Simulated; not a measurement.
## Ti2O (P-3m1)

Level of theory: DFT PBE, scalar-relativistic, plane waves, PAW.

Plane waves to 420 eV, a k mesh through Γ of 18×18×10 on the computed 3-atom cell and Gaussian smearing (0.10 eV); no spin polarisation.

The structure is relaxed at this level of theory with its symmetry kept. Whether it is the stable form of this composition wasn't checked.

It takes space group P-3m1 (No. 164, trigonal). Conventional cell: a = 2.979 Å, b = 2.979 Å, c = 4.805 Å, α = 90.00°, β = 90.00°, γ = 120.00°. Ti (site symmetry 3m) is surrounded by 3 O at 2.14 Å. O (site symmetry -3m) is surrounded by 6 Ti at 2.14 Å.

```
Volume per atom                                                   : 12.31 Å³
Formation energy from the elements' standard states (uncorrected) : -1.801 eV/atom
Kohn–Sham band gap                                                : none (metal)
Density of states at the Fermi level                              : 1.01 states/eV per cell
Löwdin character within 0.5 eV of the Fermi level                 : Ti 3d 93 %
Bulk modulus                                                      : 181 GPa
Its pressure derivative                                           : 4.3
Bader charges (e)                                                 : Ti (2 in the cell) 0.72, O (1 in the cell) -1.43
```

Spin polarisation was left out, and a magnetic state may lie lower.

A ferromagnetic start lost its moments in a first run, so spin was left out; other magnetic orders weren't tried.

Run times: 11 of the runs behind this (inputs of 2 to 3 atoms) took 5.6 to 66 s of wall time each (median 44 s), on 1 to 4 threads of AMD EPYC 7R43 (Zen 3) or Intel Xeon Platinum 8259CL (Skylake/Cascade Lake), where recorded. Of these: PBE fixed-volume relaxation (7 runs), 36 to 50 s each on one thread; PBE cell relaxation, 66 s on one thread. Each time covers all that its run computed. Some hosts were shared with other jobs. The program was a development build.
